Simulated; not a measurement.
Runs of the program on FeAgO2. Symmetry: R-3m, No. 166, trigonal system. Conventional cell: a = 3.039 Å, b = 3.039 Å, c = 18.590 Å, α = 90.00°, β = 90.00°, γ = 120.00°. Ag (site symmetry -3m) has 2 O at 2.07 Å as nearest neighbours. Around Fe (site symmetry -3m) lie 6 O at 2.04 Å. Around O (site symmetry 3m) lie 3 Fe at 2.04 Å and 1 Ag at 2.07 Å.

| task | level | spin | cell | k mesh | points for each segment of the path | gap on the mesh (eV) | pressure (GPa) | moment (μB) | relaxed volume (Å³/atom) | largest force (eV/Å) |
| --- | --- | --- | --- | --- | --- | --- | --- | --- | --- | --- |
| band structure | PBEsol | collinear, ferromagnetic start | as given | 10 × 10 × 10 | 14 | none | -3.9 | (a) | - | 0.04 |
| band structure | LDA | non-collinear, ferromagnetic start, SOC | as given | 7 × 7 × 7 | 14 | none | -13.6 | (b) | - | 0.50 |
| relaxation of cell and atoms | PBEsol | collinear, ferromagnetic start | relaxed | 10 × 10 × 10 | - | - | 0.0 | 1.04 | 10.79 | - |
| relaxation of cell and atoms | PBEsol+D3(BJ) | collinear, ferromagnetic start | relaxed | 10 × 10 × 10 | - | - | 0.0 | 1.04 | 10.58 | - |

Alike in all rows: potentials or basis built-in PAW; cutoff (eV) 420; smearing fermi-dirac 0.05 eV.

Problem. Estimate the missing entries.

Solution. (a) 4.54; (b) 3.66.

Caveats: a cell with one magnetic atom can't hold antiferromagnetic order, which such compounds often take; the PAW data sets come from PBE, with cores solved anew for the run's functional, which leaves a small shift of forces and pressure; semilocal functionals often make such compounds metallic where correlation or magnetic order opens a gap, which also shifts bond lengths (some runs); the plane-wave basis is chosen anew once the cell has moved, so the energies of steps on either side of that aren't comparable (some runs); the thresholds are loose for stress (some runs); the volume moved by -13 % from the deposited cell, more than functionals usually miss (some runs); the volume moved by -15 % from the deposited cell, more than functionals usually miss (some runs).

A k mesh can miss the band edges, and rows without SOC leave out spin-orbit coupling on Ag.

A gap of «none» marks a metal or a gap under the smearing width.

Runs at the PBE level aren't shown here.

Wall-clock times with 4 atoms in the input: PBEsol band structure, 27 s; PBEsol+D3(BJ) cell relaxation, 35 s; PBEsol cell relaxation, 1.8 min; LDA band structure with spin-orbit coupling, 2.7 min. They ran on 2 threads of AMD EPYC 7R43 (Zen 3) or AMD EPYC 9R45 (Zen 5). Launch command: `dft run input.yaml --threads 2 --pin off --max-ram 5632MiB --backend cpu --events-out ev --progress --plain --runs-dir out`. Each time covers all that its run computed. The hosts were shared with other jobs. The program was a development build.
